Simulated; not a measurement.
# MgF2 with Na replacing Mg: field gradients at two levels of theory

Cell: a supercell of MgF2 (rutile type, P4_2/mnm) built from a structure deposited in the COD, with the ions relaxed around the defect (PBE).

Space group Pmmm (No. 47); a = 6.5407, b = 6.5407, c = 9.1560 Å.

| site | Wyckoff | site symmetry | x | y | z |
| --- | --- | --- | --- | --- | --- |
| Na | 1a | mmm | 0.0000 | 0.0000 | 0.0000 |
| Mg2 | 2q | mm2 | 0.0000 | 0.0000 | 0.3349 |
| Mg4 | 1f | mmm | 0.5000 | 0.5000 | 0.0000 |
| Mg5 | 2t | mm2 | 0.5000 | 0.5000 | 0.3339 |
| Mg7 | 2s | mm2 | 0.5000 | 0.0000 | 0.1693 |
| Mg8 | 1d | mmm | 0.5000 | 0.0000 | 0.5000 |
| Mg10 | 2r | mm2 | 0.0000 | 0.5000 | 0.1681 |
| Mg11 | 1g | mmm | 0.0000 | 0.5000 | 0.5000 |
| F13 | 2i | 2mm | 0.3178 | 0.0000 | 0.0000 |
| F14 | 4w | .m. | 0.3035 | 0.0000 | 0.3349 |
| F16 | 2k | 2mm | 0.8032 | 0.5000 | 0.0000 |
| F17 | 4x | .m. | 0.8003 | 0.5000 | 0.3361 |
| F19 | 4v | m.. | 0.5000 | 0.3037 | 0.1679 |
| F20 | 2p | m2m | 0.5000 | 0.3022 | 0.5000 |
| F22 | 4u | m.. | 0.0000 | 0.7923 | 0.1837 |
| F23 | 2n | m2m | 0.0000 | 0.8022 | 0.5000 |

One atom of each set is listed.

First run. The numbers come from a DFT calculation (PBE, plane waves and PAW, scalar-relativistic, collinear spin, 420 eV cutoff, Γ-centred 3×3×2 k-points, Fermi–Dirac smearing 0.01 eV). Start moments as typed (μB): 1 on each Na, none on the rest.

```json
{"site": "Na", "V_zz (10²¹ V/m²)": "0.75", "η": "0.51", "m (μB)": "0.00"}
{"site": "Mg4", "V_zz (10²¹ V/m²)": "0.80", "η": "0.16", "m (μB)": "0.00"}
{"site": "Mg5", "V_zz (10²¹ V/m²)": "0.81", "η": "0.13", "m (μB)": "0.00"}
{"site": "Mg7", "V_zz (10²¹ V/m²)": "-0.95", "η": "0.72", "m (μB)": "0.00"}
{"site": "Mg8", "V_zz (10²¹ V/m²)": "0.66", "η": "0.51", "m (μB)": "0.00"}
{"site": "Mg10", "V_zz (10²¹ V/m²)": "-1.50", "η": "0.79", "m (μB)": "0.00"}
{"site": "F13", "V_zz (10²¹ V/m²)": "-3.21", "η": "0.77", "m (μB)": "0.12"}
{"site": "F14", "V_zz (10²¹ V/m²)": "-3.94", "η": "0.43", "m (μB)": "0.02"}
{"site": "F16", "V_zz (10²¹ V/m²)": "-3.69", "η": "0.49", "m (μB)": "0.02"}
{"site": "F17", "V_zz (10²¹ V/m²)": "-3.56", "η": "0.59", "m (μB)": "0.02"}
{"site": "F19", "V_zz (10²¹ V/m²)": "-3.92", "η": "0.40", "m (μB)": "0.01"}
{"site": "F20", "V_zz (10²¹ V/m²)": "-4.13", "η": "0.43", "m (μB)": "0.01"}
{"site": "F22", "V_zz (10²¹ V/m²)": "-3.75", "η": "0.28", "m (μB)": "0.08"}
{"site": "F23", "V_zz (10²¹ V/m²)": "-3.71", "η": "0.76", "m (μB)": "0.01"}
```

Second run. The same atoms and settings, except that the functional is r2SCAN and the cutoff is 500 eV.

Q: Given the first result, estimate the second.

A: 

| site | V_zz | η | change of V_zz | m (μB) |
| --- | --- | --- | --- | --- |
| Na | 0.73 | 0.42 | -0.02 | 0.00 |
| Mg4 | 0.76 | 0.17 | -0.04 | 0.00 |
| Mg5 | 0.79 | 0.16 | -0.02 | 0.00 |
| Mg7 | -0.91 | 0.76 | +0.04 | 0.00 |
| Mg8 | 0.64 | 0.47 | -0.02 | 0.00 |
| Mg10 | -1.51 | 0.76 | -0.01 | 0.00 |
| F13 | -4.60 | 0.99 | -1.39 | 0.14 |
| F14 | -3.87 | 0.38 | +0.07 | 0.02 |
| F16 | -3.45 | 0.45 | +0.24 | 0.02 |
| F17 | -3.37 | 0.56 | +0.19 | 0.03 |
| F19 | -3.96 | 0.35 | -0.04 | 0.01 |
| F20 | -4.06 | 0.38 | +0.07 | 0.01 |
| F22 | -3.98 | 0.00 | -0.23 | 0.09 |
| F23 | -3.59 | 0.72 | +0.12 | 0.01 |

The largest change of V_zz is on F13, from -3.21 to -4.60. In per cent, |V_zz| changes by -7 to +43 on F (all sites that start above 2). Where |V_zz| stays above 0.1, η moves most on F22, from 0.28 to 0.00. The table leaves out 2 of the 16 sites, with |V_zz| up to 0.60; their tensors move by 0.02 at most along any direction. The statements above cover all sites. The absolute magnetisation of the cell goes from 0.9 to 1.1 μB.

The defect repeats with the cell of 36 atoms, so it feels its images: sites between two images don't show the values beside a lone defect, and zeros or small values of η there can come from the images' arrangement. F and Mg carry a gradient in the pure host already, so the values there aren't the defect's effect alone. The relaxation keeps the site symmetry mmm of the start, so the impurity can't leave its site; a distortion that would localise the partly filled state isn't explored. The defect cell has no gap above 0.1 eV on its mesh, so the values can hang on the smearing and the k-mesh. The run lost most of its start moments on Na; a state with other moments may lie lower.
For the first run: The cell keeps the host's lattice, where the PBE pressure is 7 GPa.
For the second run: The program didn't check the stability of this electronic state in full, so a lower one may lie near.

Of two timed runs behind this (inputs of 36 atoms), the shorter took 54 s of wall time and the longer 71 s, on 4 threads of Intel Xeon 6975P-C (Granite Rapids). Launch command: `dft run input.yaml --threads 4 --pin off --max-ram 8192MiB --backend cpu --events-out ev --progress --plain --runs-dir out`. The machines were shared, and the program was a development build.
